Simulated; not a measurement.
**Nb$_{3}$Si, one cell by several methods**

```xyz
4
Lattice="4.0839 0.0000 0.0000 0.0000 4.0839 0.0000 0.0000 0.0000 4.0839" Properties=species:S:1:pos:R:3 pbc="T T T"
Nb    0.0000    2.0419    2.0419
Nb    2.0419    2.0419    0.0000
Nb    2.0419    0.0000    2.0419
Si    0.0000    0.0000    0.0000
```

Atom numbers follow the list: Nb1, Nb2, Nb3, Si4.

Structure from Materials Project entry mp-1004 (possibly hypothetical), not relaxed further.

Spin polarisation is left out, and whether a magnetic state lies lower isn't shown here.

All numbers are computed: DFT, PBEsol, PAW with the program's default frozen-core files, scalar-relativistic; DFT, PBEsol, all-electron PAW with datasets made for the crystal, scalar-relativistic; DFT, PBEsol, all-electron LAPW, scalar-relativistic.

For PAW: a Γ-centred 8×8×8 k mesh, Fermi–Dirac smearing of 0.03 eV, cutoff 420 eV, no spin polarisation; the PAW files were made with PBE, and the program remakes their frozen cores for this functional. The crystal-made all-electron datasets (AE datasets) take a cutoff of 260 eV at this cell. LAPW targets a basis error of 1 meV/atom. The runs share mesh, smearing and spin set-up. Plane-wave (PAW) pressures include the program's estimate of the Pulay term.

Stress and pressure are positive in compression.

No spin–orbit coupling: at heavy atoms the gradients can be off by tens of per cent for that reason.

In a metal, gradients converge slowly with the k mesh: the values move by tens of per cent from one mesh to another, at times in sign, so only the comparison on one mesh counts.

Levels count from the Fermi level.

| quantity | PAW | AE datasets | LAPW |
| --- | --- | --- | --- |
| pressure (GPa) | -7.10 | -7.11 | -7.11 |
| highest filled level at R (eV) | -0.065 | -0.064 | -0.064 |
| lowest empty level at R (eV) | 1.350 | 1.352 | 1.352 |
| highest filled level at M (eV) | -1.085 | -1.086 | -1.086 |
| lowest empty level at M (eV) | 0.120 | 0.119 | 0.119 |
| highest filled level at X (eV) | -1.219 | -1.219 | -1.219 |
| lowest empty level at X (eV) | 0.062 | 0.062 | 0.062 |
| field gradient Vzz at Nb1 (10²¹ V/m²) | ? | ? | – |

Problem. Fill in "PAW" for the row "field gradient Vzz at Nb1 (10²¹ V/m²)".

Solution. -6.30.

Problem. Give the missing entry: row "field gradient Vzz at Nb1 (10²¹ V/m²)", column "AE datasets".

Solution. -6.45.

Time and hardware: 3 timed runs behind this (inputs of 4 atoms) needed 21 to 73 s of wall time each, on one thread (processor not recorded). The program was a development build.
